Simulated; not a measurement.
All numbers below come from DFT PBEsol, scalar-relativistic, plane waves, PAW.

Plane waves to 420 eV, a k mesh through Γ of 14×14×8 on the computed 3-atom cell and Gaussian smearing (0.10 eV); no spin polarisation.

```xyz
3
Lattice="3.2416 0.0051 0.0046 -1.6164 2.8138 -0.0112 0.0070 -0.0159 5.0306" Properties=species:S:1:pos:R:3 pbc="T T T"
Nb    1.7269    1.1224    1.0795
Nb   -0.0225    1.8887    3.6878
N    -0.0686   -0.2161    2.7719
```

Question: Is this geometry at equilibrium? Which atom feels the largest force?

Answer: It isn't. Atom 3 (N) feels (0.85, 1.61, -2.78) eV/Å, 3.323 eV/Å in size.

Question: Give all forces and the stress.

Answer:
| atom | Fx | Fy | Fz |
| --- | --- | --- | --- |
| Nb1 | -0.362 | -0.781 | 2.029 |
| Nb2 | -0.488 | -0.826 | 0.753 |
| N3 | 0.850 | 1.607 | -2.782 |
Stress (GPa, compression positive):
```
-11.02   3.75  -2.03
  3.75 -21.67  -3.06
 -2.03  -3.06 -15.25
```

Spin polarisation was left out, and a magnetic state may lie lower.

Run time: the PBEsol single point behind this (3 atoms in its input) needed 26 s (wall time) on one thread (processor not recorded). The program was a development build.
